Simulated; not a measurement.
**Notes on LuBi$_{2}$ClO$_{4}$**

```xyz
8
Lattice="3.7813 0.0000 0.0000 0.0000 3.7813 0.0000 0.0000 0.0000 8.7589" Properties=species:S:1:pos:R:3 pbc="T T T"
Cl    0.0000    0.0000    4.3795
Lu    0.0000    0.0000    0.0000
O     1.8907    0.0000    7.4276
O     0.0000    1.8907    7.4276
O     1.8907    0.0000    1.3314
O     0.0000    1.8907    1.3314
Bi    1.8907    1.8907    6.3003
Bi    1.8907    1.8907    2.4586
```

Single point with PBE, no spin polarisation. Cutoff 420 eV, PAW datasets, 7×7×3 Γ-centred k mesh, fermi-dirac filling (width 0.1 eV).

- Charges: Bader charges in e: Lu +2.20, Bi +1.81, Cl -0.75, O -1.27. In the mean Lu gives up most and O takes most.
- Formation energy: -1.97 eV an atom against the elements' usual phases (free molecules for gases, crystals otherwise, with no correction for O₂ or N₂), so it is bound against them; other compounds may still compete. Relaxing would lower it.
- Stress: The pressure is 8.6 GPa (compression positive), so with the atoms held at these fractions the cell would first expand. The principal stresses 7.4, 9.1, 9.1 GPa differ, so its shape would change too.
- Contacts: O–Bi at 2.20 Å: least valence density 0.59 e/Å³ and ELF 0.26 there. Lu–O at 2.31 Å: least valence density 0.39 e/Å³ and ELF 0.14 there. Cl–Bi at 3.29 Å: least valence density 0.11 e/Å³ and ELF 0.10 there, a closed-shell (ionic or weak) contact. Both are smooth PAW fields, read partly inside the augmentation spheres.
- Forces: The largest is on Bi7 (and as large on other atoms): 0.64 eV/Å, components (0.00, 0.00, -0.64). It makes 121° with the line to a nearest neighbour, O3 at 2.20 Å.
- Band edges: Within 0.7 eV of the edges, the states project mainly on O p (67 %) below the gap and on Bi p (67 %) above it.
- Electronic structure: The gap is 1.34 eV, indirect (the least direct gap found is 1.65 eV).

Origin: a database entry at a rescaled volume. Caveats: no spin-orbit coupling, which can shift this gap by tenths of an eV; the mesh misses a band edge that the path finds.

Time and hardware: the run behind this (8 atoms in its input) needed 76 s of wall time on one thread (processor not recorded). The program was a development build.
